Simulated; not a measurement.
## TiP: the effect of functional

Crystal: TiP.

```
Ti P
1.0
     4.23391    0.00000    0.00000
    -2.11696    3.66667    0.00000
     0.00000    0.00000    4.87092
Ti P
2 2
Direct
  0.33333 0.66667 0.25000
  0.66667 0.33333 0.75000
  0.66667 0.33333 0.25000
  0.33333 0.66667 0.75000
```

The cell comes from a database or a generator and needn't be the stable form of this composition.

Alike in all runs:

```yaml
Program: an electronic-structure code
Potentials_or_basis: built-in PAW
k_mesh: 4 × 4 × 3
Occupations: fermi-dirac, width 0.05 eV
Spin: no spin polarisation
```

```tsv
functional	cutoff	pressure (GPa)
LDA	420 eV (not typed: the program's choice for these potentials)	?
PBEsol	420 eV (not typed: the program's choice for these potentials)	-3.8
r2SCAN	500 eV (not typed: the program's choice for these potentials)	-0.9
HSE06	420 eV (not typed: the program's choice for these potentials)	-2.9
PBE0	420 eV (not typed: the program's choice for these potentials)	-3.3
r2SCAN0	500 eV (not typed: the program's choice for these potentials)	-3.7
```

**Question.** What does the run with functional LDA give?

**Answer.** Pressure -6.5 GPa.

Caveats: all runs use coarse meshes; the PAW data sets come from PBE, with cores solved anew for the run's functional, which leaves a small shift of forces and pressure; the thresholds are loose for stress (some runs).

Wall time of the runs with 4 atoms in the input: PBEsol band structure, 4 s; LDA band structure, 6.2 s; r2SCAN band structure, 7.8 s; PBE0 single point, 27 s; r2SCAN0 single point, 34 s; HSE06 band structure, 3.2 min. They ran on 2 threads of Arm Neoverse V1. The times give a sense of scale, and aren't a controlled comparison. The hosts were shared, and the program was a development build.
